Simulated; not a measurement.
**TiSb: strain and displacement**

```xyz
4
Lattice="4.1033 0.0000 0.0000 -2.0516 3.5536 0.0000 0.0000 0.0000 6.2836" Properties=species:S:1:pos:R:3 pbc="T T T"
Ti    0.0000    0.0000    0.0000
Ti    0.0000    0.0000    3.1418
Sb    0.0000    2.3690    1.5709
Sb    2.0516    1.1845    4.7127
```

Atoms are numbered in the order listed.

The geometry is COD entry 1531830, unchecked; take it as a test cell.

Spin–orbit coupling is left out, though it moves levels of the heavy atoms by tenths of an eV or more.

The calculation used DFT, LDA, all-electron LAPW, scalar-relativistic.

The runs use a Γ-centred 12×12×7 k mesh, Fermi–Dirac smearing of 0.03 eV, basis error target 1 meV/atom, no spin polarisation.

The unchanged cell is at -8.49 GPa.

In a metal, stresses and small energies carry noise from the k mesh.

x, y and z are the Cartesian axes of the cell as listed; fractional coordinates follow a strain, and an engineering shear is twice the off-diagonal strain component.

Q: One change gave: energy change +1 meV/atom; stress change (xx, yy, zz, yz, xz, xy) 0.03, 0.03, 0.03, -0.76, -0.76, -0.45 GPa, compression positive; change of the force on Sb3 (0.050, -0.001, -0.003) eV/Å. Which change was it?
A. equal xy, yz and zx engineering shear strains of -2 %
B. equal xy, yz and zx engineering shear strains of +2 %
C. equal xy, yz and zx engineering shear strains of +1 %
D. equal xy, yz and zx engineering shear strains of -1 %

A: C. For equal xy, yz and zx engineering shear strains of -2 %: energy change +6 meV/atom; stress change (xx, yy, zz, yz, xz, xy) 0.14, 0.10, 0.13, 1.59, 1.59, 0.96 GPa, compression positive; change of the force on Sb3 (-0.117, -0.003, -0.012) eV/Å. For equal xy, yz and zx engineering shear strains of -1 %: energy change +1 meV/atom; stress change (xx, yy, zz, yz, xz, xy) 0.04, 0.03, 0.03, 0.79, 0.79, 0.47 GPa, compression positive; change of the force on Sb4 (0.056, 0.001, 0.003) eV/Å. For equal xy, yz and zx engineering shear strains of +2 %: energy change +5 meV/atom; stress change (xx, yy, zz, yz, xz, xy) 0.13, 0.10, 0.13, -1.51, -1.51, -0.88 GPa, compression positive; change of the force on Sb3 (0.096, -0.002, -0.012) eV/Å.

Run times: 5 timed runs behind this (inputs of 4 atoms) took 2.6 to 8.6 min of wall time each (median 8.2 min), on one thread of Arm Neoverse V1. Launch command: `dft run input.yaml --threads 1 --pin off --max-ram 4096MiB --backend cpu --events-out ev --progress --plain --runs-dir out`. The hosts were shared with other jobs. The program was a development build.
